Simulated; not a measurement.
# MnAu2 (I4/mmm): convergence with smearing width

Aim: find how far smearing width must go before the results for MnAu2 settle, at r2SCAN. This setting moves, with any that are tied to it; all else stays.

Program: an electronic-structure code. These are calculated values, not measurements. Logs are shortened: lines on timing, memory, paths and dates and some standing lists are left out, and cuts for length are marked.

## Step 1: Starting point

It takes space group I4/mmm (No. 139, tetragonal). Conventional cell: a = 3.363 Å, b = 3.363 Å, c = 8.592 Å, α = 90.00°, β = 90.00°, γ = 90.00°. Au (site symmetry 4mm) is surrounded by 5 Au at 2.58 to 2.93 Å and 4 Mn at 2.70 Å. Around Mn (site symmetry 4/mmm) lie 10 Au at 2.70 to 3.01 Å.

## Step 2: With smearing width 0.3 eV

File input.yaml:

```yaml
crystal:
  lattice:
    - [-1.6815, 1.6815, 4.296]
    - [1.6815, -1.6815, 4.296]
    - [1.6815, 1.6815, -4.296]
  atoms:
    - { symbol: Au, position: [0.65, 0.65, 0.0] }
    - { symbol: Au, position: [0.35, 0.35, 0.0] }
    - { symbol: Mn, position: [0.0, 0.0, 0.0], spin: 4.0 }
hamiltonian:
  xc: r2scan
  pseudopotentials: { kind: nc, source: spms }
magnetization:
  spin_polarized: true
kpoints:
  mp_grid: { grid: [9, 9, 9] }
scf:
  occupations: { method: fermi_dirac, width: 0.3 }
output:
  forces: true
  stress: true
  eigenvalues: true
```

Potentials or basis: SPMS NC.

Started as:

```console
$ dft run input.yaml --threads 2 --pin off --max-ram 5632MiB --backend cpu --events-out ev --progress --plain --runs-dir out
```

Run time: 49 s. Hardware: 2 threads of Arm Neoverse V2, shared host; peak memory 0.95 GiB.

What came out:

| Item | Value |
| --- | --- |
| Free energy | -10799.4767 eV |
| Pressure | 5.9 GPa |
| Largest force | 1.983 eV/Å |
| Band gap on the k mesh | none (metal or under the smearing width) |
| Net moment | 4.16 μB per cell |
| Absolute moment | 4.49 μB per cell |
| Site moments | Au +0.07; Mn +4.01 μB |

## Step 3: With smearing width 0.2 eV

input.yaml: that of step 2 with these lines changed.

```diff
@@ -17,3 +17,3 @@
 scf:
-  occupations: { method: fermi_dirac, width: 0.3 }
+  occupations: { method: fermi_dirac, width: 0.2 }
 output:
```

Potentials or basis: SPMS NC.

Started as:

```console
$ dft run input.yaml --threads 2 --pin off --max-ram 5632MiB --backend cpu --events-out ev --progress --plain --runs-dir out
```

Wall time 47 s (2 threads of Arm Neoverse V2, shared host); peak memory 0.94 GiB.

What came out:

```
Free energy            : -10799.4014 eV
Pressure               : 5.7 GPa
Largest force          : 1.975 eV/Å
Band gap on the k mesh : none (metal or under the smearing width)
Net moment             : 4.16 μB per cell
Absolute moment        : 4.52 μB per cell
Site moments           : Au +0.07; Mn +4.02 μB
```

## Step 4: With smearing width 0.15 eV

input.yaml: that of step 3 with these lines changed.

```diff
@@ -17,3 +17,3 @@
 scf:
-  occupations: { method: fermi_dirac, width: 0.2 }
+  occupations: { method: fermi_dirac, width: 0.15 }
 output:
```

Started as:

```console
$ dft run input.yaml --threads 2 --pin off --max-ram 5632MiB --backend cpu --events-out ev --progress --plain --runs-dir out
```

Run time: 47 s. Hardware: 2 threads of Arm Neoverse V2, shared host; peak memory 0.93 GiB.

Results:

```
Free energy            : -10799.3771 eV
Pressure               : 5.6 GPa
Largest force          : 1.971 eV/Å
Band gap on the k mesh : none (metal or under the smearing width)
Net moment             : 4.15 μB per cell
Absolute moment        : 4.52 μB per cell
Site moments           : Au +0.07; Mn +4.02 μB
```

## Step 5: With smearing width 0.1 eV

input.yaml: that of step 4 with these lines changed.

```diff
@@ -17,3 +17,3 @@
 scf:
-  occupations: { method: fermi_dirac, width: 0.15 }
+  occupations: { method: fermi_dirac, width: 0.1 }
 output:
```

Started as:

```console
$ dft run input.yaml --threads 2 --pin off --max-ram 5632MiB --backend cpu --events-out ev --progress --plain --runs-dir out
```

Run time: 47 s. Hardware: 2 threads of Arm Neoverse V2, shared host; peak memory 0.93 GiB.

Results:

| Item | Value |
| --- | --- |
| Free energy | -10799.3611 eV |
| Pressure | 5.5 GPa |
| Largest force | 1.969 eV/Å |
| Band gap on the k mesh | none (metal or under the smearing width) |
| Net moment | 4.14 μB per cell |
| Absolute moment | 4.52 μB per cell |
| Site moments | Au +0.07; Mn +4.02 μB |

## Step 6: With smearing width 0.05 eV

input.yaml: that of step 5 with these lines changed.

```diff
@@ -17,3 +17,3 @@
 scf:
-  occupations: { method: fermi_dirac, width: 0.1 }
+  occupations: { method: fermi_dirac, width: 0.05 }
 output:
```

Potentials or basis: SPMS NC.

Started as:

```console
$ dft run input.yaml --threads 2 --pin off --max-ram 5632MiB --backend cpu --events-out ev --progress --plain --runs-dir out
```

Wall time 46 s (2 threads of Arm Neoverse V2, shared host); peak memory 0.93 GiB.

The run converged. Its results:

* Free energy: -10799.3528 eV
* Pressure: 5.4 GPa
* Largest force: 1.966 eV/Å
* Band gap on the k mesh: none (metal or under the smearing width)
* Net moment: 4.13 μB per cell
* Absolute moment: 4.53 μB per cell
* Site moments: Au +0.07; Mn +4.02 μB

## Step 7: With smearing width 0.025 eV

input.yaml: that of step 6 with these lines changed.

```diff
@@ -17,3 +17,3 @@
 scf:
-  occupations: { method: fermi_dirac, width: 0.05 }
+  occupations: { method: fermi_dirac, width: 0.025 }
 output:
```

Started as:

```console
$ dft run input.yaml --threads 2 --pin off --max-ram 5632MiB --backend cpu --events-out ev --progress --plain --runs-dir out
```

Wall time 47 s (2 threads of Arm Neoverse V2, shared host); peak memory 0.93 GiB.

Results (log left out):

| Property | Result |
| --- | --- |
| Free energy | -10799.3511 eV |
| Pressure | 5.5 GPa |
| Largest force | 1.960 eV/Å |
| Band gap on the k mesh | none (metal or under the smearing width) |
| Net moment | 4.14 μB per cell |
| Absolute moment | 4.53 μB per cell |
| Site moments | Au +0.07; Mn +4.02 μB |

## Step 8: With smearing width 0.01 eV

input.yaml: that of step 7 with these lines changed.

```diff
@@ -17,3 +17,3 @@
 scf:
-  occupations: { method: fermi_dirac, width: 0.025 }
+  occupations: { method: fermi_dirac, width: 0.01 }
 output:
```

Started as:

```console
$ dft run input.yaml --threads 2 --pin off --max-ram 5632MiB --backend cpu --events-out ev --progress --plain --runs-dir out
```

Run time: 41 s. Hardware: 2 threads of Arm Neoverse V2, shared host; peak memory 0.93 GiB.

It converged, with:

* Free energy: -10799.3506 eV
* Pressure: 5.5 GPa
* Largest force: 1.953 eV/Å
* Band gap on the k mesh: none (metal or under the smearing width)
* Net moment: 4.15 μB per cell
* Absolute moment: 4.53 μB per cell
* Site moments: Au +0.07; Mn +4.02 μB

## Step 9: With smearing width 0.005 eV

input.yaml: that of step 8 with these lines changed.

```diff
@@ -17,3 +17,3 @@
 scf:
-  occupations: { method: fermi_dirac, width: 0.01 }
+  occupations: { method: fermi_dirac, width: 0.005 }
 output:
```

Potentials or basis: SPMS NC.

Started as:

```console
$ dft run input.yaml --threads 2 --pin off --max-ram 5632MiB --backend cpu --events-out ev --progress --plain --runs-dir out
```

The program printed:

```text
Warning: hamiltonian.xc reads the kinetic-energy density τ on the library's norm-conserving files, and those of Au, Mn were made for PBE. This build holds files of Au, Mn that were made for r²SCAN, which a deck under this functional can read where it names no table (hamiltonian.pseudopotentials.accuracy or source), types no xc_functional and has no exact exchange, max_exx_coeff or level of output.embedding that keeps them out. To compare such runs, type hamiltonian.pseudopotentials: {kind: paw, frozen_core: stored} on both or, where PAW refuses one, {kind: nc, accuracy: standard}
Warning: RAYON_NUM_THREADS=2 ignored (pool sized by the plan → 2); use --threads N
basis.fft_grid_basis auto: the FFT boxes are laid along the combinations [[1, 0, 1], [0, 1, 1], [0, 0, 1]] of the cell's own vectors, 3.363, 3.363 and 4.910 Å long. The dense box has 36×36×54 points. Along the cell's own vectors, as sized, it would have 54×54×54, 2.25 times as many. Of the 16 symmetry operations that the crystal satisfies within crystal.symmetry.tolerance (time reversal apart; of a slab, those that keep its plane) the dense box along the cell's own vectors carries 16, and the one as laid loses 12 of those. basis.fft_grid_basis: typed keeps the cell's own vectors: state it where this run's energies or levels are differenced outside the engine with another run's, or held beside a run that keeps those vectors.
Engine: dft, aarch64-unknown-linux-gnu
Pseudopotentials: kind: nc
Pseudopotential: Au, nc, valence charge 19, recommended cutoff 517.016338673772 eV (normal), Au.nc.paw
Pseudopotential: Mn, nc, valence charge 15, recommended cutoff 1006.821291101556 eV (normal), Mn.nc.paw
Functional definition: r2SCAN
  parameter k0 = 0.174
  parameter k1 = 0.065
  parameter a1 = 4.9479
  exchange = r2scan_x(k0 = k0, k1 = k1, a1 = a1)
  correlation = r2scan_c
Crystal: 3 atoms, lattice volume = 48.587 Å³
Basis set: ecut = 1006.821291101556 eV, 3559 PW (Γ), FFT grids on a1+a3, a2+a3, a3, exchange–correlation on 144×144×216 points (64 copies of the dense FFT grid, shifted against one another)
Bands: 35, of which v1, the nominal top of the filled ones, is band 27 counted from 1 (26 counted from 0)
Symmetry: 16 space group operations
Space group: I4/mmm (ITA 139), of the structure as read, at distance tolerance 3.6e-5 Å
Magnetic group: BNS 139.531 (UNI 1191), of the structure as read, at distance tolerance 3.6e-5 Å
k-points: 75 of 729
Non-local potential: Au, projectors of the file, l = 0: 2, l = 1: 2, l = 2: 2, l = 3: 1
Non-local potential: Mn, projectors of the file, l = 0: 2, l = 1: 2, l = 2: 2
Initial density: superposition of atomic densities (chi_scale 0.1, normalization cell, long waves kept (reshape's long-wave potential 0.00 eV rms))
Starting moments: Σ|m| = 4 μB on 1 of 3 sites
Initial wavefunctions: pseudopotential atomic-orbital guess
[... 14 lines left out ...]
SCF iter   9: F=—  HF=-10799.350316 eV  |F-HF|=—  |Δ(HF+E_count)|=   1.72e-4  Δρ=1.91e-4 (↑1.80e-4 ↓1.91e-4)  dr2=2.49e-5  dr2_τ=1.99e-6  dr2_m=6.79e-8  M=4.154 μB ∫|m|=4.531 μB  β_m=1.20  ethr=2.70e-7  ⟨swp⟩=2.2  Hψ=8328  notcnv=0  defer=403  κ⁻¹=6.3e-5(r=5)
SCF iter  10: F=—  HF=-10799.350536 eV  |F-HF|=—  |Δ(HF+E_count)|=   2.21e-4  Δρ=5.89e-5 (↑5.89e-5 ↓5.22e-5)  dr2=2.13e-6  dr2_τ=3.79e-7  dr2_m=5.41e-8  M=4.154 μB ∫|m|=4.531 μB  β_m=1.20  ethr=4.70e-8  ⟨swp⟩=2.1  Hψ=8228  notcnv=0  defer=403  κ⁻¹=1.4e-5(r=6)
SCF iter  11: F=—  HF=-10799.350540 eV  |F-HF|=—  |Δ(HF+E_count)|=   3.76e-6  Δρ=2.41e-5 (↑2.27e-5 ↓2.41e-5)  dr2=2.94e-7  dr2_τ=4.45e-8  dr2_m=1.66e-9  M=4.154 μB ∫|m|=4.531 μB  β_m=1.20  ethr=4.02e-9  ⟨swp⟩=2.3  Hψ=7635  notcnv=0  defer=403  κ⁻¹=2.3e-6(r=7)
SCF iter  12: F=-10799.350540 eV  HF=-10799.350540 eV  |F-HF|=5.46e-8  |Δ(HF+E_count)|=   3.86e-7  Δρ=1.24e-5 (↑1.24e-5 ↓1.16e-5)  dr2=5.72e-8  dr2_τ=1.09e-8  dr2_m=3.70e-10  M=4.154 μB ∫|m|=4.531 μB  ethr=1.89e-10  ⟨swp⟩=11.0  Hψ=24050  notcnv=0
SCF 1 converged in 12 iterations: F = -10799.350540 eV  dr2 = 5.72e-8
this state was not tested for a lower state beside it, because the mixer in use, unlike msr1, does not test its closes by its own steps (another_mixer; see scf.mixing.algorithm and scf.lower_state_search)
SCF converged after 12 iterations
Magnetization: 4.1539 μB (28.5769 up, 24.4231 down)
Absolute magnetization: 4.5310 μB (∫|ρ↑−ρ↓|)
Spin contamination: 0.2168 ħ² per cell (⟨S²⟩ above its minimum at these occupations)
Per-site moments (μB) at R_I (Å): [(0.07366518304265139, 1.06326), (0.07366518304265124, 1.06326), (4.021588585462653, 1.115725950940967)]
Free energy (F): -10799.350540 eV
Harris-Foulkes:  -10799.350540 eV  (|F-HF|=5.46e-8)
Internal energy: -10799.350496 eV  (E = F + TS)
E sigma→0 (E₀):  -10799.350518 eV
Entropy (-TS):   -0.000045 eV (-0.015 meV/atom)
Fermi energy:    19.612138 eV
--- Per-component energies (eV) ---
  E_band       = -701.389855
  E_kinetic    = 3363.073494
  E_local      = -4197.968538  (includes V_loc(G=0)·N_el)
  E_nonlocal   = -2427.374541
  E_hartree    = 2034.135735
  E_xc         = -1857.496622
  E_vxc        = -1605.853529  (∫ρ·V_xc dr)
  E_vtau       = 98.462053  (kinetic-family band-sum trace: ∫τ·v_τ [+ j·A + Jᵃ·Aᵃ] dr)
  E_ewald      = -7713.720024
  E_smearing   = -0.000045  (= −TS)
  E_closure    = -0.000000  (closes the sum)
  Σ components = -10799.350540   (vs F -10799.350540, Δ=0.00e0)
--- Forces (eV/Å), atoms counted from 1 ---
  atom   1  Au     0.00000000     0.00000000     1.94870231
  atom   2  Au     0.00000000     0.00000000    -1.94870231
  atom   3  Mn    -0.00000000     0.00000000     0.00000000
  max |Σ_I F_I| component: 4.44e-16 eV/Å
--- Stress (GPa, compression-positive) ---
        2.611790       0.000000      -0.000000
        0.000000       2.611790       0.000000
        0.000000      -0.000000      11.376603
  P = ⅓ Tr σ = 5.5334 GPa (55.334 kbar)
--- Band table (eV; the first three rows and the last of 150) ---
  k-point 0 ↑: bands = ["-89.4265", "-89.4084", "-66.0111", "-39.6573", "-39.4560", "-39.4560", "-39.4238", "-39.4238", "-39.3837", "-33.2516", "-33.2514", "-33.2514", "9.4953", "13.5775", "13.6319", "13.6915", "13.9079", "14.1547", "14.8335", "14.8335", "15.1504", "15.1504", "15.9373", "16.2239", "16.4752", "16.4752", "17.1508", "17.6033", "21.7185", "22.7527", "29.0770", "29.0770", "29.5170", "29.5170", "30.3599"]
  k-point 1 ↑: bands = ["-89.4261", "-89.4087", "-66.0110", "-39.6551", "-39.4589", "-39.4549", "-39.4313", "-39.4249", "-39.3826", "-33.2533", "-33.2527", "-33.2511", "9.8936", "13.6534", "13.7223", "13.7274", "13.8222", "14.2019", "14.3264", "14.9808", "15.0370", "15.1138", "15.7308", "16.0885", "16.5261", "17.0926", "17.2306", "17.7456", "22.1874", "23.0895", "26.6683", "27.0899", "27.8665", "28.5070", "33.6993"]
  k-point 2 ↑: bands = ["-89.4249", "-89.4095", "-66.0106", "-39.6482", "-39.4660", "-39.4522", "-39.4492", "-39.4275", "-39.3824", "-33.2573", "-33.2560", "-33.2503", "10.9134", "13.2345", "13.6461", "13.9685", "13.9756", "14.2075", "14.3848", "14.4570", "15.0423", "15.4701", "16.1062", "16.1693", "16.6311", "16.9683", "17.5969", "17.6448", "23.3951", "23.6235", "24.7523", "25.3584", "25.9967", "26.6073", "31.4091"]
  k-point 74 ↓: bands = ["-89.3496", "-89.3440", "-60.7677", "-39.5020", "-39.3779", "-39.3769", "-39.3377", "-39.3033", "-39.3008", "-27.6482", "-27.6461", "-27.6436", "11.8908", "12.2665", "12.6229", "13.0959", "13.8866", "14.1090", "14.8918", "15.2360", "15.6672", "16.5229", "16.5982", "17.1997", "21.1232", "21.5008", "21.5796", "21.6300", "21.6642", "23.7895", "25.5289", "31.2414", "31.4546", "33.9305", "34.2990"]
```

It took 43 s on 2 threads of Arm Neoverse V2, shared host; peak memory 0.93 GiB.

Results:

```yaml
Free_energy: -10799.3505 eV
Pressure: 5.5 GPa
Largest_force: 1.949 eV/Å
Band_gap_on_the_k_mesh: none (metal or under the smearing width)
Net_moment: 4.15 μB per cell
Absolute_moment: 4.53 μB per cell
Site_moments: Au +0.07; Mn +4.02 μB
```

## Step 10: The series at a glance

```tsv
smearing width	energy less the tightest run, at zero smearing (meV/atom)	pressure (GPa)	largest force (eV/Å)	absolute moment (μB)	SCF cycles	CPU time (s)	peak memory (GiB)
0.3 eV	5.55	5.95	1.983	4.49	15	96	0.95
0.2 eV	2.02	5.72	1.975	4.52	15	93	0.94
0.15 eV	1.20	5.61	1.971	4.52	15	92	0.93
0.1 eV	0.47	5.50	1.969	4.52	15	92	0.93
0.05 eV	0.05	5.44	1.966	4.53	15	91	0.93
0.025 eV	-0.01	5.46	1.960	4.53	15	91	0.93
0.01 eV	0.00	5.51	1.953	4.53	12	81	0.93
0.005 eV	0.00	5.53	1.949	4.53	12	84	0.93
```

Against the tightest run, the energy stays within 1 meV/atom from 0.1 eV on; the pressure stays within 0.1 GPa from 0.15 eV on; the largest force stays within 0.005 eV/Å from 0.01 eV on; the absolute moment stays within 0.02 μB from 0.2 eV on. Narrower smearing needs a denser k mesh, so at a fixed mesh the narrowest width isn't the most accurate. The tightest run that finished is the yardstick and may itself not be fully converged.

Caveats: the meta-GGA runs on potentials made for a GGA; the magnetic or orbital state may not be the lowest; the potentials were made for another functional, which shifts forces and pressure.
